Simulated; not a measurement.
# Response of CdO to small distortions

```
CELL_PARAMETERS angstrom
0.00000 2.36099 2.36099
2.36099 0.00000 2.36099
2.36099 2.36099 0.00000
ATOMIC_POSITIONS crystal
Cd 0.00000 0.00000 0.00000
O 0.50000 0.50000 0.50000
```

Atom numbers follow the list: Cd1, O2.

The cell is the one relaxed in the Materials Project (mp-1132), not relaxed further here; entries there can be hypothetical.

These are results of DFT, PBE, PAW with the program's default frozen-core files, scalar-relativistic, not measurements.

Settings: a Γ-centred 13×13×13 k mesh, Fermi–Dirac smearing of 0.05 eV, cutoff 420 eV, no spin polarisation.

The unchanged cell is at 3.90 GPa.

In a metal, stresses and small energies carry noise from the k mesh.

x, y and z are the Cartesian axes of the cell as listed; fractional coordinates follow a strain, and an engineering shear is twice the off-diagonal strain component.

Question: One change gave: energy change +5.6 meV/atom; stress change (xx, yy, zz, yz, xz, xy) 0.00, 0.00, 0.00, -1.49, -1.49, -1.49 GPa, compression positive. Which change was it?
A. equal xy, yz and zx engineering shear strains of -3 %
B. equal xy, yz and zx engineering shear strains of +3 %
C. atom 2 (O) moved by (0.1200, 0.0000, 0.0000) Å

Answer: B. For equal xy, yz and zx engineering shear strains of -3 %: energy change +5.3 meV/atom; stress change (xx, yy, zz, yz, xz, xy) 0.00, 0.00, 0.00, 1.32, 1.32, 1.32 GPa, compression positive. For atom 2 (O) moved by (0.1200, 0.0000, 0.0000) Å: energy change +12.4 meV/atom; stress change (xx, yy, zz, yz, xz, xy) 2.76, -0.12, -0.12, 0.00, 0.00, 0.00 GPa, compression positive; change of the force on O2 (-0.436, 0.000, 0.000) eV/Å.

Question: What force constant does this one finite step give for O2 along its displacement (all its periodic images move with it)?

Answer: k = −ΔF·u/|u|² = 3.63 eV/Å², so the force pulls the atom back.

Timing: 4 timed runs behind this (inputs of 2 atoms) needed 6.1 to 12 s of wall time each, on one thread of Arm Neoverse V1 (where recorded). Launch command of the longest: `dft run input.yaml --threads 1 --pin off --max-ram 2048MiB --backend cpu --events-out ev --progress --plain --runs-dir out`. Some hosts were shared, so the times are rough. The program was a development build.
